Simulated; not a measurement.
# Li (P6_3/mmc): a series of runs

The runs below take Li through relaxation of cell and atoms, with PBEsol.

Program: an electronic-structure code. These are calculated values, not measurements. Logs are shortened: lines on timing, memory, paths and dates and some standing lists are left out, and cuts for length are marked.

### Step 1. The crystal as given

The structure is hexagonal, space group P6_3/mmc (No. 194). The conventional cell has a = 3.111 Å, b = 3.111 Å, c = 5.093 Å, α = 90.00°, β = 90.00°, γ = 120.00°. Around Li (site symmetry -6m2) lie 12 Li at 3.11 to 3.12 Å.

This isn't the form of Li at room conditions, which is bcc.

### Step 2. Relaxation of cell and atoms, PBEsol, target pressure 20 GPa, at which the enthalpy is minimised

The input, input.yaml:

```yaml
crystal:
  lattice:
    - [3.111, 0.0, 0.0]
    - [-1.5555, 2.6942050312, 0.0]
    - [0.0, 0.0, 5.093]
  atoms:
    - { symbol: Li, position: [0.6666666667, 0.3333333333, 0.75] }
    - { symbol: Li, position: [0.3333333333, 0.6666666667, 0.25] }
hamiltonian:
  xc: pbesol
  pseudopotentials: { kind: paw }
kpoints:
  mp_grid: { grid: [10, 10, 5] }
scf:
  occupations: { method: fermi_dirac, width: 0.05 }
output:
  forces: true
  stress: true
  eigenvalues: true
relax:
  f_tol: 0.01
  max_steps: 40
  cell: { stress_tol: 0.05, p_target: 20.0 }
```

Potentials or basis: built-in PAW.

The run is started by

```sh
dft run input.yaml --threads 2 --pin off --max-ram 5632MiB --backend cpu --events-out ev --progress --plain --runs-dir out
```

The program printed:

```text
Warning: RAYON_NUM_THREADS=2 ignored (pool sized by the plan → 2); use --threads N
Engine: dft, x86_64-unknown-linux-gnu
Pseudopotentials: kind: paw
Pseudopotential: Li, paw, valence charge 3, recommended cutoff 420 eV (normal), Li.paw
Functional definition: PBEsol
  exchange = pbesol_x
  correlation = pbesol_c
Crystal: 2 atoms, lattice volume = 42.688 Å³
Basis set: ecut = 420 eV, 833 PW (Γ), exchange–correlation on 48×48×72 points (8 copies of the dense FFT grid, shifted against one another)
Bands: 7, of which v1, the nominal top of the filled ones, is band 3 counted from 1 (2 counted from 0)
Symmetry: 24 space group operations
Space group: P63/mmc (ITA 194), of the structure as read, at distance tolerance 3.5e-5 Å
k-points: 42 of 500
Non-local potential: Li, projectors of the file, l = 0: 3, l = 1: 2, l = 2: 1
PAW form: soft (Blöchl's): semilocal exchange-correlation on the pseudo side does not see the compensation charge
PAW one-centre angular grid: Li, 110 points (default); XC on 64 Gauss nodes
Initial density: superposition of atomic densities (neutral atoms: chi_scale 0, normalization atom), corrected by the library's trained network
Initial wavefunctions: pseudopotential atomic-orbital guess
Functional: x = pbesol(κ = 0.804, μ = 0.12345679012345678), c = pbesol(β = 0.046)
SCF iter   1: F=—  HF=-405.998442 eV  |F-HF|=—  |Δ(HF+E_count)|=         —  Δρ=1.48e-3  dr2=3.59e-4  ethr=1.77e-3  ⟨swp⟩=4.0  Hψ=1980  notcnv=0
preconditioner: auto → none  [metal: Δε(μ)=0.024 eV  Ē_g=6.182 eV  σ=0.050 eV  W_gap=0.12  n_scr=2 (ndim 8)  ℏωp=8.0 eV  f_vac=0.000  D(μ)=0.88/eV (n_scr^D=2)  sad-step TF]
SCF iter   2: F=—  HF=-405.997366 eV  |F-HF|=—  |Δ(HF+E_count)|=   1.08e-3  Δρ=6.83e-4  dr2=1.00e-4  ethr=5.98e-6  ⟨swp⟩=2.3  Hψ=744  notcnv=0
SCF iter   3: F=—  HF=-405.997159 eV  |F-HF|=—  |Δ(HF+E_count)|=   2.07e-4  Δρ=5.53e-5  dr2=1.96e-6  ethr=1.67e-6  ⟨swp⟩=2.1  Hψ=409  notcnv=0
SCF iter   4: F=—  HF=-405.997153 eV  |F-HF|=—  |Δ(HF+E_count)|=   5.60e-6  Δρ=3.53e-6  dr2=1.87e-9  ethr=3.27e-8  ⟨swp⟩=1.4  Hψ=338  notcnv=0
iter 5 did not close the SCF: its close was put off for the readings that it lacked (scf_convergence_deferred on its scf_iter line)
SCF iter   5: F=-405.997153 eV  HF=-405.997153 eV  |F-HF|=1.02e-11  |Δ(HF+E_count)|=   5.09e-9  Δρ=2.05e-7  dr2=1.82e-11  ethr=3.11e-11  ⟨swp⟩=2.0  Hψ=427  notcnv=0
SCF iter   6: F=-405.997153 eV  HF=-405.997153 eV  |F-HF|=1.14e-13  |Δ(HF+E_count)|=  1.16e-11  Δρ=2.69e-9  dr2=1.72e-15  ethr=1.00e-12  ⟨swp⟩=1.0  Hψ=714  notcnv=0
SCF 1 converged in 6 iterations: F = -405.997153 eV  dr2 = 1.72e-15
relax step   1: F+E_penalty+E_count = -405.99715343 eV  Δ(F+E_penalty+E_count) = +0.000e0 eV  max|allowed force component| = 9.252e-18 eV/Å  Δτ_max = 0.0000 Å  P = -0.693 GPa  Ω = 42.688 Å³  (6 SCF iters, dr2 threshold 1.00e-7 eV, accepted)
Crystal: 2 atoms, lattice volume = 36.781 Å³
Basis set: ecut = 420 eV, 701 PW (Γ), exchange–correlation on 48×48×72 points (8 copies of the dense FFT grid, shifted against one another)
Initial density: handed on by an earlier stage of this run
Initial wavefunctions: those handed on with the density
iter 1 solved again at ethr=7.40e-6 eV; its pass at ethr=3.10e-3 eV (dr2=4.44e-4 eV) is discarded
SCF iter   1: F=—  HF=-405.987685 eV  |F-HF|=—  |Δ(HF+E_count)|=         —  Δρ=1.01e-3  dr2=4.45e-4  ethr=7.40e-6  ⟨swp⟩=1.0  Hψ=2884  notcnv=0
preconditioner: auto → none  [metal: Δε(μ)=0.054 eV  Ē_g=6.769 eV  σ=0.050 eV  W_gap=0.25  n_scr=2 (ndim 8)  ℏωp=8.7 eV  f_vac=0.000  D(μ)=0.78/eV (n_scr^D=2)]
SCF iter   2: F=—  HF=-405.987204 eV  |F-HF|=—  |Δ(HF+E_count)|=   4.81e-4  Δρ=4.92e-4  dr2=1.06e-4  ethr=7.40e-6  ⟨swp⟩=1.0  Hψ=294  notcnv=0
SCF iter   3: F=—  HF=-405.987080 eV  |F-HF|=—  |Δ(HF+E_count)|=   1.24e-4  Δρ=1.89e-5  dr2=3.70e-8  ethr=1.77e-6  ⟨swp⟩=2.0  Hψ=378  notcnv=0
SCF iter   4: F=-405.987080 eV  HF=-405.987080 eV  |F-HF|=7.12e-10  |Δ(HF+E_count)|=   7.40e-8  Δρ=1.80e-6  dr2=3.55e-10  ethr=6.16e-10  ⟨swp⟩=3.0  Hψ=733  notcnv=0
SCF 2 converged in 4 iterations: F = -405.987080 eV  dr2 = 3.55e-10
relax step   2: F+E_penalty+E_count = -405.98707961 eV  Δ(F+E_penalty+E_count) = +1.007e-2 eV  max|allowed force component| = 1.735e-17 eV/Å  Δτ_max = 0.0000 Å  P = +1.477 GPa  Ω = 36.781 Å³  energy of the carried Pulay correction = +1.255e-4 eV  (4 SCF iters, dr2 threshold 2.00e-7 eV, accepted)
Crystal: 2 atoms, lattice volume = 31.584 Å³
Basis set: ecut = 420 eV, 615 PW (Γ), exchange–correlation on 48×48×72 points (8 copies of the dense FFT grid, shifted against one another)
iter 1 solved again at ethr=1.28e-5 eV; its pass at ethr=3.10e-3 eV (dr2=7.67e-4 eV) is discarded
SCF iter   1: F=—  HF=-405.888303 eV  |F-HF|=—  |Δ(HF+E_count)|=         —  Δρ=1.46e-3  dr2=7.68e-4  ethr=1.28e-5  ⟨swp⟩=1.0  Hψ=2872  notcnv=0
preconditioner: auto → none  [metal: Δε(μ)=0.095 eV  Ē_g=7.419 eV  σ=0.050 eV  W_gap=0.37  n_scr=2 (ndim 8)  ℏωp=9.3 eV  f_vac=0.000  D(μ)=0.69/eV (n_scr^D=2)]
SCF iter   2: F=—  HF=-405.887736 eV  |F-HF|=—  |Δ(HF+E_count)|=   5.67e-4  Δρ=7.20e-4  dr2=1.84e-4  ethr=1.28e-5  ⟨swp⟩=1.0  Hψ=294  notcnv=0
SCF iter   3: F=—  HF=-405.887605 eV  |F-HF|=—  |Δ(HF+E_count)|=   1.31e-4  Δρ=2.81e-5  dr2=6.83e-8  ethr=3.06e-6  ⟨swp⟩=2.0  Hψ=378  notcnv=0
SCF iter   4: F=-405.887605 eV  HF=-405.887605 eV  |F-HF|=1.08e-9  |Δ(HF+E_count)|=   1.17e-7  Δρ=2.28e-6  dr2=4.81e-10  ethr=1.14e-9  ⟨swp⟩=3.4  Hψ=905  notcnv=0
SCF 3 converged in 4 iterations: F = -405.887605 eV  dr2 = 4.81e-10
relax step   3: F+E_penalty+E_count = -405.88760541 eV  Δ(F+E_penalty+E_count) = +9.947e-2 eV  max|allowed force component| = 2.429e-17 eV/Å  Δτ_max = 0.0000 Å  P = +5.023 GPa  Ω = 31.584 Å³  energy of the carried Pulay correction = +2.674e-4 eV  (4 SCF iters, dr2 threshold 2.00e-7 eV, accepted)
Crystal: 2 atoms, lattice volume = 26.636 Å³
Basis set: ecut = 420 eV, 549 PW (Γ), exchange–correlation on 48×48×72 points (8 copies of the dense FFT grid, shifted against one another)
iter 1 solved again at ethr=2.35e-5 eV; its pass at ethr=3.10e-3 eV (dr2=1.41e-3 eV) is discarded
SCF iter   1: F=—  HF=-405.646701 eV  |F-HF|=—  |Δ(HF+E_count)|=         —  Δρ=2.26e-3  dr2=1.41e-3  ethr=2.35e-5  ⟨swp⟩=1.0  Hψ=2881  notcnv=0
preconditioner: auto → none  [metal: Δε(μ)=0.093 eV  Ē_g=8.204 eV  σ=0.050 eV  W_gap=0.43  n_scr=2 (ndim 8)  ℏωp=10.2 eV  f_vac=0.000  D(μ)=0.57/eV (n_scr^D=2)]
SCF iter   2: F=—  HF=-405.645970 eV  |F-HF|=—  |Δ(HF+E_count)|=   7.31e-4  Δρ=1.12e-3  dr2=3.39e-4  ethr=2.35e-5  ⟨swp⟩=1.0  Hψ=294  notcnv=0
SCF iter   3: F=—  HF=-405.645822 eV  |F-HF|=—  |Δ(HF+E_count)|=   1.48e-4  Δρ=4.17e-5  dr2=1.25e-7  ethr=5.65e-6  ⟨swp⟩=2.0  Hψ=378  notcnv=0
SCF iter   4: F=—  HF=-405.645825 eV  |F-HF|=—  |Δ(HF+E_count)|=   3.42e-6  Δρ=2.92e-6  dr2=6.41e-10  ethr=2.08e-9  ⟨swp⟩=4.0  Hψ=1347  notcnv=0
SCF iter   5: F=-405.645825 eV  HF=-405.645825 eV  |F-HF|=2.84e-12  |Δ(HF+E_count)|=   1.68e-9  Δρ=1.07e-7  dr2=9.05e-13  ethr=1.07e-11  ⟨swp⟩=1.0  Hψ=845  notcnv=0
SCF 4 converged in 5 iterations: F = -405.645825 eV  dr2 = 9.05e-13
relax step   4: F+E_penalty+E_count = -405.64582543 eV  Δ(F+E_penalty+E_count) = +2.418e-1 eV  max|allowed force component| = 3.701e-17 eV/Å  Δτ_max = 0.0000 Å  P = +11.310 GPa  Ω = 26.636 Å³  energy of the carried Pulay correction = +4.442e-4 eV  (5 SCF iters, dr2 threshold 2.00e-7 eV, accepted)
Crystal: 2 atoms, lattice volume = 22.347 Å³
Basis set: ecut = 420 eV, 427 PW (Γ), exchange–correlation on 48×48×72 points (8 copies of the dense FFT grid, shifted against one another)
iter 1 solved again at ethr=3.37e-5 eV; its pass at ethr=3.10e-3 eV (dr2=2.02e-3 eV) is discarded
SCF iter   1: F=—  HF=-405.220882 eV  |F-HF|=—  |Δ(HF+E_count)|=         —  Δρ=3.13e-3  dr2=2.03e-3  ethr=3.37e-5  ⟨swp⟩=1.0  Hψ=2894  notcnv=0
preconditioner: auto → none  [insulator: Δε(μ)=0.186 eV  Ē_g=9.082 eV  σ=0.050 eV  W_gap=0.64  n_scr=2 (ndim 8)  ℏωp=11.1 eV  f_vac=0.000  D(μ)=0.41/eV (n_scr^D=2)  ε∞_Penn≈2.5]
SCF iter   2: F=—  HF=-405.220221 eV  |F-HF|=—  |Δ(HF+E_count)|=   6.61e-4  Δρ=1.55e-3  dr2=4.87e-4  ethr=3.37e-5  ⟨swp⟩=1.0  Hψ=294  notcnv=0
SCF iter   3: F=—  HF=-405.220128 eV  |F-HF|=—  |Δ(HF+E_count)|=   9.30e-5  Δρ=4.83e-5  dr2=1.35e-7  ethr=8.11e-6  ⟨swp⟩=2.0  Hψ=378  notcnv=0
SCF iter   4: F=—  HF=-405.220127 eV  |F-HF|=—  |Δ(HF+E_count)|=   1.16e-6  Δρ=4.62e-6  dr2=1.21e-9  ethr=2.25e-9  ⟨swp⟩=1.2  Hψ=865  notcnv=0
SCF iter   5: F=-405.220127 eV  HF=-405.220127 eV  |F-HF|=4.55e-13  |Δ(HF+E_count)|=   2.45e-9  Δρ=7.44e-8  dr2=8.21e-13  ethr=2.01e-11  ⟨swp⟩=1.0  Hψ=844  notcnv=0
SCF 5 converged in 5 iterations: F = -405.220127 eV  dr2 = 8.21e-13
relax step   5: F+E_penalty+E_count = -405.22012668 eV  Δ(F+E_penalty+E_count) = +4.257e-1 eV  max|allowed force component| = 3.701e-17 eV/Å  Δτ_max = 0.0000 Å  P = +21.595 GPa  Ω = 22.347 Å³  energy of the carried Pulay correction = +6.486e-4 eV  (5 SCF iters, dr2 threshold 2.00e-7 eV, accepted)
Crystal: 2 atoms, lattice volume = 22.871 Å³
Basis set: ecut = 420 eV, 451 PW (Γ), exchange–correlation on 48×48×72 points (8 copies of the dense FFT grid, shifted against one another)
iter 1 solved again at ethr=7.62e-7 eV; its pass at ethr=3.10e-3 eV (dr2=4.57e-5 eV) is discarded
SCF iter   1: F=—  HF=-405.287965 eV  |F-HF|=—  |Δ(HF+E_count)|=         —  Δρ=4.64e-4  dr2=4.63e-5  ethr=7.62e-7  ⟨swp⟩=2.4  Hψ=2743  notcnv=0
preconditioner: auto → none  [insulator: Δε(μ)=0.175 eV  Ē_g=8.968 eV  σ=0.050 eV  W_gap=0.61  n_scr=2 (ndim 8)  ℏωp=11.0 eV  f_vac=0.000  D(μ)=0.43/eV (n_scr^D=2)  ε∞_Penn≈2.5]
SCF iter   2: F=—  HF=-405.287958 eV  |F-HF|=—  |Δ(HF+E_count)|=   7.25e-6  Δρ=2.30e-4  dr2=1.11e-5  ethr=7.62e-7  ⟨swp⟩=1.0  Hψ=294  notcnv=0
SCF iter   3: F=-405.287956 eV  HF=-405.287956 eV  |F-HF|=6.51e-9  |Δ(HF+E_count)|=   1.26e-6  Δρ=6.81e-6  dr2=2.66e-9  ethr=3.33e-9  ⟨swp⟩=2.5  Hψ=951  notcnv=0
SCF 6 converged in 3 iterations: F = -405.287956 eV  dr2 = 2.66e-9
relax step   6: F+E_penalty+E_count = -405.28795634 eV  Δ(F+E_penalty+E_count) = -6.783e-2 eV  max|allowed force component| = 7.170e-17 eV/Å  Δτ_max = 0.0000 Å  P = +19.953 GPa  Ω = 22.871 Å³  energy of the carried Pulay correction = +6.202e-4 eV  (3 SCF iters, dr2 threshold 2.00e-7 eV, accepted)
Crystal: 2 atoms, lattice volume = 22.856 Å³
iter 1 solved again at ethr=4.88e-9 eV; its pass at ethr=3.10e-3 eV (dr2=2.93e-7 eV) is discarded
SCF iter   1: F=—  HF=-405.286100 eV  |F-HF|=—  |Δ(HF+E_count)|=         —  Δρ=3.51e-5  dr2=2.68e-7  ethr=4.88e-9  ⟨swp⟩=2.0  Hψ=2653  notcnv=0
preconditioner: auto → none  [insulator: Δε(μ)=0.186 eV  Ē_g=8.972 eV  σ=0.050 eV  W_gap=0.65  n_scr=2 (ndim 8)  ℏωp=11.0 eV  f_vac=0.000  D(μ)=0.43/eV (n_scr^D=2)  ε∞_Penn≈2.5]
SCF iter   2: F=—  HF=-405.286100 eV  |F-HF|=—  |Δ(HF+E_count)|=   3.83e-7  Δρ=1.79e-5  dr2=7.01e-8  ethr=4.46e-9  ⟨swp⟩=1.0  Hψ=294  notcnv=0
SCF iter   3: F=-405.286100 eV  HF=-405.286100 eV  |F-HF|=3.41e-13  |Δ(HF+E_count)|=   5.95e-9  Δρ=1.48e-7  dr2=2.09e-12  ethr=4.01e-10  ⟨swp⟩=3.0  Hψ=679  notcnv=0
SCF 7 converged in 3 iterations: F = -405.286100 eV  dr2 = 2.09e-12
relax step   7: F+E_penalty+E_count = -405.28610007 eV  Δ(F+E_penalty+E_count) = +1.856e-3 eV  max|allowed force component| = 6.245e-17 eV/Å  Δτ_max = 0.0000 Å  P = +19.996 GPa  Ω = 22.856 Å³  energy of the carried Pulay correction = +6.210e-4 eV  (3 SCF iters, dr2 threshold 2.40e-8 eV, accepted)
Basis set: ecut = 420 eV, 451 PW (Γ), exchange–correlation on 36×36×60 points (8 copies of the dense FFT grid, shifted against one another)
Initial wavefunctions: pseudopotential atomic-orbital guess (no wavefunctions were taken with the density)
iter 1 solved again at ethr=9.63e-9 eV; its pass at ethr=3.10e-3 eV (dr2=5.78e-7 eV) is discarded
SCF iter   1: F=—  HF=-405.285528 eV  |F-HF|=—  |Δ(HF+E_count)|=         —  Δρ=1.29e-4  dr2=5.97e-7  ethr=9.63e-9  ⟨swp⟩=2.6  Hψ=2894  notcnv=0
SCF iter   2: F=—  HF=-405.285527 eV  |F-HF|=—  |Δ(HF+E_count)|=   7.30e-7  Δρ=6.79e-5  dr2=1.77e-7  ethr=9.63e-9  ⟨swp⟩=2.3  Hψ=424  notcnv=0
SCF iter   3: F=—  HF=-405.285528 eV  |F-HF|=—  |Δ(HF+E_count)|=   4.97e-7  Δρ=4.34e-6  dr2=9.33e-10  ethr=2.95e-9  ⟨swp⟩=2.0  Hψ=421  notcnv=0
SCF iter   4: F=-405.285528 eV  HF=-405.285528 eV  |F-HF|=1.71e-12  |Δ(HF+E_count)|=   1.89e-9  Δρ=1.59e-7  dr2=2.73e-12  ethr=1.00e-12  ⟨swp⟩=2.8  Hψ=1025  notcnv=0
SCF 8 converged in 4 iterations: F = -405.285528 eV  dr2 = 2.73e-12
relax step   8: F+E_penalty+E_count = -405.28552785 eV  Δ(F+E_penalty+E_count) = +5.722e-4 eV  max|allowed force component| = 6.708e-17 eV/Å  Δτ_max = 0.0000 Å  P = +19.988 GPa  Ω = 22.856 Å³  stress off target by 3.96e-2 GPa  SCF on the basis re-selected at this cell (its energy is not comparable with the rows above)  (4 SCF iters)
basis re-selected at this cell: Δ(F+E_penalty+E_count) = +5.722e-4 eV, ΔP = -0.009 GPa vs the last step (what re-selecting the basis moved, of the pressure what is left beyond the Pulay correction that the steps carried, after the strain that the cell walked since its last selection, with what the two solves' SCF thresholds leave and, on support functions, any second-order correction that the steps lacked; it is no measure of the basis error at this ecutwfc). The dense FFT grid was sized anew with the basis: this SCF ran on 18×18×30 points, the steps before it on 24×24×36, so part of this shift can come from that change (see relax.cell in the input reference). This SCF's stress stands 3.96e-2 GPa from its target on what of the cell is left free (relax.cell.stress_tol is 5.00e-2 GPa) and its largest allowed force component is 6.71e-17 eV/Å (relax.f_tol is 1.00e-2 eV/Å): within both
SCF converged after 4 iterations
Free energy (F): -405.285528 eV
Harris-Foulkes:  -405.285528 eV  (|F-HF|=1.71e-12)
Internal energy: -405.281710 eV  (E = F + TS)
E sigma→0 (E₀):  -405.283619 eV
Entropy (-TS):   -0.003818 eV (-1.909 meV/atom)
Fermi energy:    3.343903 eV
--- Per-component energies (eV) ---
  E_band       = -163.128689
  E_kinetic    = 47.483210
  E_local      = -226.074891  (includes V_loc(G=0)·N_el)
  E_nonlocal   = -65.671100
  E_hartree    = 66.344451
  E_xc         = -21.880885
  E_vxc        = -28.416662  (∫ρ·V_xc dr)
  E_paw        = -39.308704  (= ΣΔE_a)
  E_vpaw       = -23.138168  (= ΣTr[D̂ρ^β])
  E_aug_tail   = 0.000025  (compensation charges beyond the density's cutoff)
  E_ewald      = -166.173815
  E_smearing   = -0.003818  (= −TS)
  E_closure    = -0.000000  (closes the sum)
  Σ components = -405.285528   (vs F -405.285528, Δ=0.00e0)
--- Forces (eV/Å), atoms counted from 1 ---
  atom   1  Li     0.00000000     0.00000000     0.00000000
  atom   2  Li    -0.00000000    -0.00000000    -0.00000000
  max |Σ_I F_I| component: 1.39e-17 eV/Å
--- Stress (GPa, compression-positive) ---
       19.961456       0.000000       0.000000
       -0.000000      19.961456      -0.000000
        0.000000      -0.000000      20.039613
  P = ⅓ Tr σ = 19.9875 GPa (199.875 kbar)
--- Band table (eV; the first three rows and the last of 42) ---
  k-point 0: bands = ["-41.8229", "-41.6720", "-0.6912", "2.9906", "8.7734", "21.9693", "21.9693"]
  k-point 1: bands = ["-41.8086", "-41.6865", "-0.4976", "2.2646", "10.1523", "21.8164", "22.2362"]
  k-point 2: bands = ["-41.7710", "-41.7243", "0.0873", "1.0543", "13.2882", "17.3364", "22.9569"]
  k-point 41: bands = ["-41.6388", "-41.6332", "5.2016", "5.9813", "7.4583", "8.5655", "13.5050"]
--- Relaxed structure (7 steps of the walk, 7 accepted, 1 SCFs on fresh bases) ---
  F+E_penalty+E_count = -405.28552785 eV   max|allowed force component| = 6.708e-17 eV/Å   (the final SCF, on the basis selected at the relaxed cell)
  cell:  # Å, volume = 22.8556 Å³
    - [2.524976975903308, 2.1292247355784874e-34, 0.0]
    - [-1.262488487951654, 2.1866942051030738, 0.0]
    - [0.0, 0.0, 4.139485713354702]
  atoms:
    - { symbol: Li, position: [0.6666666666666666, 0.33333333333333337, 0.7500000000000001] }
    - { symbol: Li, position: [0.33333333333333337, 0.6666666666666667, 0.25000000000000006] }
```

It took 1.8 s on 2 threads of Intel Xeon 6975P-C (Granite Rapids), shared host; peak memory 0.32 GiB.

What came out:

* Free energy: -405.2855 eV
* Relaxed volume: 11.43 Å³/atom
* Relaxed cell: a = 2.525 Å, b = 2.525 Å, c = 4.139 Å, α = 90.00°, β = 90.00°, γ = 120.00°
* Space group after relaxing (to 0.05 Å): P6_3/mmc (No. 194)
* Energy change on relaxing (the enthalpy is what falls): +355.8 meV/atom
* Ionic steps: 8
* Pressure after relaxing: 20.0 GPa
* Band gap on the k mesh: none (metal or under the smearing width)

Stress tensor (GPa, compression positive):
```
19.96  0.00  0.00
 0.00 19.96  0.00
 0.00  0.00 20.04
```

The path:
| step | energy change (eV) | largest force (eV/Å) | volume (Å³) |
| --- | --- | --- | --- |
| 1 | 0.0000 | 0.0000 | 42.69 |
| 2 | 0.0101 | 0.0000 | 36.78 |
| 3 | 0.1095 | 0.0000 | 31.58 |
| 4 | 0.3513 | 0.0000 | 26.64 |
| 5 | 0.7770 | 0.0000 | 22.35 |
| 6 | 0.7092 | 0.0000 | 22.87 |
| 7 | 0.7111 | 0.0000 | 22.86 |
| 8 | 0.7116 | 0.0000 | 22.86 |

Final structure:
```cif
data_structure
_symmetry_space_group_name_H-M 'P 1'
_symmetry_Int_Tables_number 1
_cell_length_a 2.5250
_cell_length_b 2.5250
_cell_length_c 4.1395
_cell_angle_alpha 90.000
_cell_angle_beta 90.000
_cell_angle_gamma 120.000
_cell_volume 22.86
loop_
_atom_site_label
_atom_site_type_symbol
_atom_site_fract_x
_atom_site_fract_y
_atom_site_fract_z
_atom_site_occupancy
Li1 Li 0.66667 0.33333 0.75000 1
Li2 Li 0.33333 0.66667 0.25000 1
```

Caveat: the volume moved by over 15 %; the plane-wave basis is chosen anew once the cell has moved, so the energies of steps on either side of that aren't comparable.

[end of part 1 of 2]
